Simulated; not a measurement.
# ScCuO$_{2}$, a database entry at a rescaled volume

```yaml
crystal:
  lattice:
    - [3.26570, 0.00000, 0.00000]
    - [-1.63285, 2.82818, 0.00000]
    - [0.00000, 0.00000, 11.56669]
  atoms:
    - { symbol: Cu, position: [0.33330, 0.66670, 0.25000] }
    - { symbol: Cu, position: [0.66660, 0.33330, 0.75000] }
    - { symbol: Sc, position: [0.00000, 0.00000, 0.50000] }
    - { symbol: Sc, position: [0.00000, 0.00000, 0.00000] }
    - { symbol: O, position: [0.33330, 0.66670, 0.08928] }
    - { symbol: O, position: [0.66660, 0.33330, 0.58928] }
    - { symbol: O, position: [0.33330, 0.66670, 0.41072] }
    - { symbol: O, position: [0.66670, 0.33340, 0.91072] }
```

Single point with r2SCAN, with U_eff = 2.58 eV on Cu d (all-electron-ortho-atomic projectors), no spin polarisation. Cutoff 500 eV, PAW datasets, 9×9×3 Γ-centred k mesh, cold filling (width 0.1247 eV).

Problem. Describe some of the short contacts.

Solution. Cu–O at 1.86 Å: least valence density 0.78 e/Å³ and ELF 0.21 there. Sc–O at 2.15 Å: least valence density 0.45 e/Å³ and ELF 0.14 there. These are pseudo-fields; inside the PAW spheres they differ from the all-electron ones.

Problem. Give the Bader charges.

Solution. Bader charges in e: Sc +2.11, Cu +0.57, O -1.34. In the mean Sc gives up most and O takes most.

Problem. Is the cell too large or too small?

Solution. The pressure is -6.4 GPa (compression positive), so with the atoms held at these fractions the cell would first shrink. The principal stresses -7.4, -6.0, -6.0 GPa differ, so its shape would change too.

Problem. Which atom feels the largest force, and which way?

Solution. The largest is on O5 (and as large on other atoms): 0.14 eV/Å, components (0.00, 0.00, -0.14). It makes 180° with the line to a nearest neighbour, Cu1 at 1.86 Å, pointing away from it.

Problem. What is the band gap?

Solution. The gap is 2.96 eV, indirect (the least direct gap found is 3.03 eV). A semilocal functional usually gives too small a gap.

Origin: a database entry at a rescaled volume.

Cost: the run behind this (8 atoms in its input) took 87 s of wall time on one thread (processor not recorded). The program was a development build.
